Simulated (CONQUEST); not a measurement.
Crystal: PIr2.

```
Ir P
1.0
     3.91384    0.00000    0.00000
     0.00000    3.91384    0.00000
     0.00000    0.00000    5.53500
Ir P
4 2
Direct
  0.00000 0.50000 0.25000
  0.50000 0.00000 0.75000
  0.00000 0.50000 0.75000
  0.50000 0.00000 0.25000
  0.00000 0.00000 0.00000
  0.50000 0.50000 0.50000
```

- Program: CONQUEST 1.3
- Task: single point
- Functional: PBE
- Potentials or basis: PseudoDojo NC PBE, DZP, grid cutoff 120 Ha
- k mesh: 7 × 7 × 5
- Occupations: fermi-dirac, width 0.05 eV
- Spin: no spin polarisation

On this cell: pressure 15.6 GPa; largest force zero by symmetry; band gap on the k mesh none (metal or under the smearing width).

The same run follows on a disturbed copy (atoms moved at random, drawn with an rms of 0.05 Å):

```
CELL_PARAMETERS angstrom
3.91384 0.00000 0.00000
0.00000 3.91384 0.00000
0.00000 0.00000 5.53500
ATOMIC_POSITIONS crystal
Ir 0.00845 0.50056 0.24874
Ir 0.50845 0.00056 0.74874
Ir 0.00407 0.49280 0.74487
Ir 0.50406 0.99280 0.24487
P 0.01173 0.00815 0.99905
P 0.51173 0.50815 0.49905
```

What changes?

The energy (extrapolated to zero smearing) moves by +9.8 meV/atom; pressure 16.3 GPa; largest force 0.922 eV/Å; band gap on the k mesh none (metal or under the smearing width).

Forces on the atoms (eV/Å):
```
Ir  -0.090 -0.151 -0.248
Ir  -0.090 -0.151 -0.248
Ir   0.403  0.728  0.398
Ir   0.403  0.728  0.398
P   -0.311 -0.570 -0.141
P   -0.311 -0.570 -0.141
```

Caveats: the box holds several primitive cells, so bands are folded and the points are those of the box's own zone; the basis of atomic orbitals isn't converged, which shifts pressures, moduli and gaps; so large a pressure means that the cell lies far from this level's equilibrium, or that cutoff or potentials fall short (some runs); the run breaks the cell's symmetry a little (some runs).

Timing: of two timed runs behind this (PBE single point), the shorter took 85 s of wall time and the longer 94 s, on one thread of Intel Xeon Platinum 8488C (Sapphire Rapids). Launch command: `Conquest`. The hosts were shared with other jobs.
